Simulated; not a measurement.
TiBr2:

```xyz
3
Lattice="3.6290 0.0000 0.0000 -1.8145 3.1428 0.0000 0.0000 0.0000 6.4920" Properties=species:S:1:pos:R:3 pbc="T T T"
Br    1.8145    1.0476    4.8690
Br    0.0000    2.0952    1.6230
Ti    0.0000    0.0000    0.0000
```

```yaml
Program: an electronic-structure code
Task: relaxation of cell and atoms
Functional: r2SCAN
Potentials_or_basis: built-in PAW
Cutoff: "500 eV (not typed: the program's choice for these potentials)"
k_mesh: 8 × 8 × 4
Occupations: fermi-dirac, width 0.05 eV
Spin: no spin polarisation
Hubbard_terms: Ti d U = 2 eV
```

At the start: volume 24.68 Å³/atom.

**Question.** How do energy, volume and symmetry change on relaxing?

**Answer.** It ends after 5 steps and the volume is 25.94 Å³/atom (+5.1 %); space group P-3m1 (No. 164, to 0.05 Å).

Step by step:
| step | energy change (eV) | largest force (eV/Å) | volume (Å³) |
| --- | --- | --- | --- |
| 1 | 0.0000 | 0.2071 | 74.04 |
| 2 | -0.0147 | 0.0279 | 77.20 |
| 3 | -0.0149 | 0.0104 | 77.47 |
| 4 | -0.0149 | 0.0000 | 77.81 |
| 5 | -0.0160 | 0.0000 | 77.81 |

Final structure:
```xyz
3
Lattice="3.6772 0.0000 0.0000 -1.8386 3.1845 0.0000 0.0000 0.0000 6.6444" Properties=species:S:1:pos:R:3 pbc="T T T"
Br    1.8386    1.0615    5.0623
Br    0.0000    2.1230    1.5821
Ti    0.0000    0.0000    0.0000
```

Caveat: the plane-wave basis is chosen anew once the cell has moved, so the energies of steps on either side of that aren't comparable; U without spin polarisation on a metal has little footing; the PAW data sets come from PBE, with cores solved anew for the run's functional, which leaves a small shift of forces and pressure.

Timing: the r2SCAN+U cell relaxation behind this (3 atoms in its input) took 33 s of wall time on 2 threads of Arm Neoverse V1, with a peak memory of 0.59 GiB. The command was `dft run input.yaml --threads 2 --pin off --max-ram 5632MiB --backend cpu --events-out ev --progress --plain --runs-dir out`. The host was shared, and the program was a development build.
